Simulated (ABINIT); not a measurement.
TiTeSe, 3 atoms in the cell. Symmetry: P3m1, No. 156, trigonal system. The conventional cell has a = 3.685 Å, b = 3.685 Å, c = 6.635 Å, α = 90.00°, β = 90.00°, γ = 120.00°. Te (site symmetry 3m) is surrounded by 3 Ti at 2.79 Å. Se (site symmetry 3m) has 3 Ti at 2.54 Å as nearest neighbours. Ti (site symmetry 3m) is surrounded by 3 Se at 2.54 Å and 3 Te at 2.79 Å. The cell comes from a database or a generator and needn't be the stable form of this composition.

* Program: ABINIT 10.8.3 (patched build)
* Task: single point
* Functional: LDA
* Potentials or basis: HGH LDA
* Cutoff: 871 eV
* k mesh: 6 × 6 × 3
* Occupations: fermi-dirac, width 0.05 eV
* Spin: no spin polarisation

Potentials or basis: HGH LDA.

Launch:

```bash
$ mpirun --bind-to none -np 4 abinit run.abi > log 2>&1
```

Hardware: 4 MPI ranks on Arm Neoverse V2, with other jobs on the host.

Q: How long does it take, and how much memory?

A: It took 12 s on 4 MPI ranks on Arm Neoverse V2, on a shared host, peak memory 0.28 GiB a rank. Counts: scf iterations 17, mpi ranks 4, k points 17, bands 12, plane waves 4575.
